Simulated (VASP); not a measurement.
Wanted: the native input for a VASP 6.6.1 run.

| Quantity | Value |
| --- | --- |
| Task | relaxation of cell and atoms |
| Functional | PBEsol |
| Potentials or basis | VASP PAW PBE potentials, release 64 (La, Ag, Sb) |
| Cutoff | 600 eV |
| k mesh | 8 × 8 × 4 |
| Occupations | methfessel-paxton, width 0.1 eV |
| Spin | no spin polarisation |
| Further INCAR settings | ALGO = Normal; EDIFF = 1e-06; IBRION = 2; EDIFFG = -0.01; NSW = 90; ISIF = 3 |

The structure of LaAgSb2 lies in POSCAR:

```
LaAgSb2
1.0
    4.4034617500      0.0000000000      0.0000000000
    0.0000000000      4.4034617500      0.0000000000
    0.0000000000      0.0000000000     11.0668197600
La Ag Sb
2 2 4
Direct
    0.0000000000      0.5000000000      0.2629930000
    0.5000000000      0.0000000000      0.7370070000
    0.0000000000      0.0000000000      0.0000000000
    0.5000000000      0.5000000000      0.0000000000
    0.0000000000      0.5000000000      0.8333123600
    0.5000000000      0.0000000000      0.1666876400
    0.0000000000      0.0000000000      0.5000000000
    0.5000000000      0.5000000000      0.5000000000
```

The cell is a database's computed one.

One way to write it, as run:

INCAR

```
  PREC = Accurate
  ENCUT = 600
  EDIFF = 1E-6
  ISMEAR = 1
  SIGMA = 0.1
  LREAL = F
  LASPH = T
  NELM = 80
  ALGO = Normal
  ISIF = 3
  LWAVE = F
  LCHARG = F
  GGA = PS
  IBRION = 2
  NSW = 90
  EDIFFG = -0.01
  KPAR = 2
```

KPOINTS

```
Automatic mesh
0
Gamma
  8 8 4
```

Potentials or basis: VASP PAW PBE potentials, release 64 (La, Ag, Sb).

Run with:

```sh
$ cat potpaw_PBE.64/La/POTCAR potpaw_PBE.64/Ag/POTCAR potpaw_PBE.64/Sb/POTCAR > POTCAR
$ mpirun -np 2 vasp_std > vasp.out
```

It gave:

```yaml
Relaxed_volume: 25.54 Å³/atom
Relaxed_cell: a = 4.371 Å, b = 4.371 Å, c = 10.691 Å, α = 90.00°, β = 90.00°, γ = 90.00°
Space_group_after_relaxing_to_0.05_Å: P4/nmm (No. 129)
Energy_gained_by_relaxing: 14.3 meV/atom
Ionic_steps: 9
Pressure_after_relaxing: 0.0 GPa
Band_gap_on_the_k_mesh: none (metal or under the smearing width)
```

Caveat: the PAW data sets were made with another functional, which shifts forces and pressure a little.

It took 17 min on 2 MPI ranks on AMD EPYC 9R14 (Zen 4), with other jobs on the host, peak memory 0.68 GiB a rank.
